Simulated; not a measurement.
Input for the program (plane-wave DFT), MgBr2:

```yaml
crystal:
  lattice:
    - [3.8853640837, -0.008912383, 0.0238716811]
    - [-1.9504003919, 3.3903658462, -0.0256054339]
    - [0.0396178509, -0.0261958728, 6.4103031363]
  atoms:
    - { symbol: Mg, position: [0.0, 0.0, 0.0] }
    - { symbol: Br, position: [0.3333333333, 0.6666666667, 0.23347631] }
    - { symbol: Br, position: [0.6666666667, 0.3333333333, 0.76652369], spin: 5.0 }
basis:
  ecutwfc: "17 Ry"
kpoints:
  mp_grid: { grid: [2, 6, 1] }
hamiltonian:
  xc: lda
scf:
  occupations: { method: gaussian, width: 0.1 }
  lower_state_search: "off"
  convergence: { dr2_threshold: "1e-6 eV" }
output:
  forces: true
  stress: true
  eigenvalues: false
  populations: true
magnetization:
  spin_polarized: true
```

Command:

```bash
dft run input.yaml --threads 1 --pin off --max-ram 1331MiB --backend cpu --events-out ev --progress --plain --runs-dir out
```

From the log (HF is the Harris–Foulkes energy, dr2 the density residual in eV):

```text
Symmetry: 1 space group operations
Space group: P1 (ITA 1), of the structure as read, at distance tolerance 4.4e-5 Å
k-points: 8 of 12 (time reversal used)
PAW frozen core: Mg, regenerated for the run's functional, and the local potential with it (the file was generated under x = pbe(κ = 0.804, μ = 0.2195), c = pbe(β = 0.0667))
PAW frozen core: Br, regenerated for the run's functional, and the local potential with it (the file was generated under x = pbe(κ = 0.804, μ = 0.2195), c = pbe(β = 0.0667))
Initial density: superposition of atomic densities
Starting moments: Σ|m| = 5 μB on 1 of 3 sites
SCF iter   1: HF=-7289.084205 eV  Δρ=7.88e-2 (↑7.88e-2 ↓7.20e-2) dr2=2.57e0  dr2_m=4.13e0  M=0.000 μB ∫|m|=0.601 μB
spin=Collinear: Resta preconditioning applied to the charge; magnetization (m = ρ↑ − ρ↓) channel mixes plain (no charge-response kernel on spin).
SCF iter   2: HF=-7290.581499 eV  Δρ=5.48e-2 (↑5.48e-2 ↓5.38e-2) dr2=7.77e-1  dr2_m=2.17e0  M=0.000 μB ∫|m|=0.407 μB
SCF iter   3: HF=-7291.371898 eV  Δρ=3.96e-2 (↑3.74e-2 ↓3.96e-2) dr2=5.96e-2  dr2_m=1.13e0  M=0.000 μB ∫|m|=0.281 μB
SCF iter   4: HF=-7291.864642 eV  Δρ=2.80e-2 (↑2.71e-2 ↓2.80e-2) dr2=9.53e-3  dr2_m=5.86e-1  M=0.000 μB ∫|m|=0.207 μB
   ...
SCF iter  11: F=-7292.377221 eV  HF=-7292.377221 eV  Δρ=1.04e-5 (↑1.04e-5 ↓4.59e-6) dr2=2.51e-7  dr2_m=1.83e-8  M=0.000 μB ∫|m|=0.000 μB
SCF iter  12: F=-7292.377221 eV  HF=-7292.377221 eV  Δρ=1.34e-6 (↑1.09e-6 ↓1.34e-6) dr2=1.13e-9  dr2_m=1.03e-9  M=0.000 μB ∫|m|=0.000 μB
SCF iter  13: F=-7292.377221 eV  HF=-7292.377221 eV  Δρ=2.08e-7 (↑2.08e-7 ↓1.50e-7) dr2=2.35e-10  dr2_m=7.31e-12  M=0.000 μB ∫|m|=0.000 μB
WARN: the starting moments were not kept: the SCF closed with an absolute magnetisation of 2.0e-6 μB, where they sum to 5 μB in size (1 site). That is at most 0.1 of that sum. Measured as dr2_m measures the in/out step, that magnetisation stands 2.7e-13 eV from none, at or under the dr2_threshold of 1.0e-6 eV: it is no larger than a step whose dr2_m would equal this threshold. The system may hold no moment …
SCF 1 converged in 13 iterations: F = -7292.377221 eV  dr2 = 2.35e-10
SCF converged after 13 iterations
Magnetization: 0.0000 μB (12.0000 up, 12.0000 down)
Absolute magnetization: 0.0000 μB (∫|ρ↑−ρ↓|, with the PAW one-centre terms)
Per-site moments (μB) at R_I (Å): [(-1.8397e-7, 1.1086), (3.9972e-7, 1.1086), (-1.8970e-7, 1.1086)]
Free energy (F): -7292.377221 eV
E sigma→0 (E₀):  -7292.377221 eV
Fermi energy:    3.901184 eV
--- Forces (eV/Å), atoms counted from 1 ---
  atom   1  Mg     0.00000016    -0.00000013     0.00000193
  atom   2  Br    -0.03012629    -0.00628912    -0.27199101
  atom   3  Br     0.03012615     0.00628953     0.27198458
--- Stress (GPa, compression-positive) ---
        0.227729       0.054733      -0.174773
        0.054733      -4.016273      -0.085539
       -0.174773      -0.085539      -3.551010
  P = ⅓ Tr σ = -2.4465 GPa (-24.465 kbar)
--- Löwdin populations: 3 sites ---
  site symbol q [e]    m [muB]
     0     Mg      8.5868    -0.0000
     1     Br      7.6102     0.0000
     2     Br      7.6102     0.0000
  spilling = 0.008034 (of n_electrons = 24.000000)
```

These settings were drawn at random to show what each does; none of the numbers is a converged property of the crystal. The starting moments weren't kept.

Wall time of the runs with 3 atoms in the input: PBE single point, 4 s; LDA single point, 4 s. They ran on one thread (processor not recorded). This isn't a like-for-like benchmark. The program was a development build.
